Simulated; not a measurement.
# NiH: do energies and stresses tell the same story?

The calculation used an electronic-structure code, DFT PBE, scalar-relativistic, plane waves, PAW.

Settings: cutoff 420 eV, Γ-centred mesh 20×20×20 on the computed 2-atom cell, Gaussian smearing of 0.10 eV; no spin polarisation.

Relaxed cell: Fm-3m, a = 3.722 Å, b = 3.722 Å, c = 3.722 Å, α = 90.00°, β = 90.00°, γ = 90.00°, 2 atoms in the primitive cell. Whether it is the stable form of this composition wasn't checked.

Energies at zero smearing and pressures from the stress tensor, at volumes with shape and atoms relaxed:
```
V (Å³/atom) E − E(first) (meV/atom) P (GPa)
      5.672                     0.00    33.86
      5.865                   -34.18    23.17
      6.058                   -56.49    14.15
      6.252                   -68.78     6.51
      6.445                   -72.56     0.05
      6.639                   -69.16    -5.43
      6.832                   -59.68   -10.06
      7.090                   -39.16   -15.15
```

Problem. Check P = −dE/dV between neighbouring volumes, and get the bulk modulus from the pressures alone.

Solution. With 1 eV/Å³ = 160.2 GPa:
```
middle V (Å³/atom)  −ΔE/ΔV (GPa) mean P (GPa)
             5.768        28.323        28.516
             5.962        18.488        18.661
             6.155        10.177        10.329
             6.348         3.137         3.279
             6.542        -2.814        -2.691
             6.735        -7.859        -7.745
             6.961       -12.749       -12.605
```

The two differ by 0.19 GPa at most. The mean of two end pressures misses the average over a step by about ΔV² P″/12, up to 0.15 GPa here; with that taken off 0.05 GPa remains. The stress is the derivative of the free energy, not of the energy at zero smearing, and with free energies 0.01 GPa remains. Around V = 6.445 Å³/atom, the two neighbours give B = −V ΔP/ΔV = 6.445 × 11.94 / 0.387 = 199.0 GPa, against B0 = 197.9 GPa from the Birch–Murnaghan fit of the energies.

A ferromagnetic start lost its moments in a first run, so spin was left out; other magnetic orders weren't tried.

Wall times with 2 atoms in the input, where recorded: PBE single point (8 runs), 2.7 to 22 s each; PBE cell relaxation, 7.1 s. They ran on one thread of Arm Neoverse V1. Launch command: `dft run input.yaml --threads 1 --pin off --max-ram 2560MiB --backend cpu --events-out ev --progress --plain --runs-dir out`. The times give a sense of scale, and aren't a controlled comparison. The hosts were shared, and the program was a development build.
